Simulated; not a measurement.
N2 on the (110) surface of CaF₂, space group Fm-3m (No. 225) (top face towards +c; held atoms: 1, 2, 3, 4, 5, 6, 7, 8, 9, 10, 11, 12), one molecule per 42.9 Å². Starting structure (random tilt, lowest atom N over a bridge F-Ca site; the molecule's atoms stand last):

```yaml
crystal:
  lattice:
    - [7.79293, 0.00000, 0.00000]
    - [0.00000, 5.51044, 0.00000]
    - [0.00000, 0.00000, 24.77990]
  atoms:
    - { symbol: Ca, position: [0.25000, 0.50000, 0.32284] }
    - { symbol: Ca, position: [0.75000, 0.50000, 0.32284] }
    - { symbol: F, position: [0.50000, 0.75000, 0.32284] }
    - { symbol: F, position: [0.00000, 0.75000, 0.32284] }
    - { symbol: F, position: [0.50000, 0.25000, 0.32284] }
    - { symbol: F, position: [0.00000, 0.25000, 0.32284] }
    - { symbol: Ca, position: [0.50000, 0.00000, 0.40146] }
    - { symbol: Ca, position: [0.00000, 0.00000, 0.40146] }
    - { symbol: F, position: [0.75000, 0.25000, 0.40146] }
    - { symbol: F, position: [0.25000, 0.25000, 0.40146] }
    - { symbol: F, position: [0.75000, 0.75000, 0.40146] }
    - { symbol: F, position: [0.25000, 0.75000, 0.40146] }
    - { symbol: Ca, position: [0.75000, 0.50000, 0.48390] }
    - { symbol: Ca, position: [0.25000, 0.50000, 0.48390] }
    - { symbol: F, position: [0.00000, 0.74850, 0.47994] }
    - { symbol: F, position: [0.50000, 0.74850, 0.47994] }
    - { symbol: F, position: [0.00000, 0.25150, 0.47994] }
    - { symbol: F, position: [0.50000, 0.25150, 0.47994] }
    - { symbol: Ca, position: [0.00000, 0.00000, 0.55219] }
    - { symbol: Ca, position: [0.50000, 0.00000, 0.55219] }
    - { symbol: F, position: [0.25000, 0.23691, 0.55929] }
    - { symbol: F, position: [0.75000, 0.23691, 0.55929] }
    - { symbol: F, position: [0.25000, 0.76309, 0.55929] }
    - { symbol: F, position: [0.75000, 0.76309, 0.55929] }
    - { symbol: N, position: [0.62500, 0.11846, 0.66260] }
    - { symbol: N, position: [0.60647, 0.01668, 0.70034] }
```

All numbers below come from DFT PBE, scalar-relativistic, plane waves, PAW. Plane waves to 420 eV, a k mesh through Γ of 2×3×1 on the computed 26-atom cell and Gaussian smearing (0.05 eV); no spin polarisation. The cell repeats along c with a dipole correction in the vacuum.

E_ads is per molecule, from the clean relaxed slab and the free relaxed molecule; negative means bound; no zero-point or thermal terms, forces under 0.04 eV/Å, and the free molecule is spin-polarised where open-shell. Heights count from the highest slab atom.

Q: What does it relax to?

A: E_ads = -0.12 eV; the molecule stays whole. Final structure after 18 steps:

```xyz
26
Lattice="7.7929 0.0000 0.0000 0.0000 5.5104 0.0000 0.0000 0.0000 24.7799" Properties=species:S:1:pos:R:3 pbc="T T T"
Ca    1.9482    2.7552    8.0000
Ca    5.8447    2.7552    8.0000
F     3.8965    4.1328    8.0000
F     0.0000    4.1328    8.0000
F     3.8965    1.3776    8.0000
F     0.0000    1.3776    8.0000
Ca    3.8965    0.0000    9.9482
Ca    0.0000    0.0000    9.9482
F     5.8447    1.3776    9.9482
F     1.9482    1.3776    9.9482
F     5.8447    4.1328    9.9482
F     1.9482    4.1328    9.9482
Ca    5.8438    2.7552   11.9903
Ca    1.9504    2.7551   11.9898
F     0.0003    4.1235   11.8873
F     3.8973    4.1240   11.8973
F     0.0006    1.3869   11.8874
F     3.8971    1.3861   11.8973
Ca    0.0013   -0.0002   13.6723
Ca    3.8965   -0.0003   13.6965
F     1.9411    1.3075   13.8629
F     5.8544    1.3080   13.8623
F     1.9408    4.2021   13.8622
F     5.8545    4.2023   13.8630
N     3.9942    0.0004   16.5099
N     4.0788   -0.0015   17.6076
```

Each end is the local minimum that its start leads to. This functional has no dispersion correction, so weak binding is underestimated.

Cost: 7 runs of about 26 core-minutes in all, on AMD EPYC 9R45 (Zen 5) (shared hosts).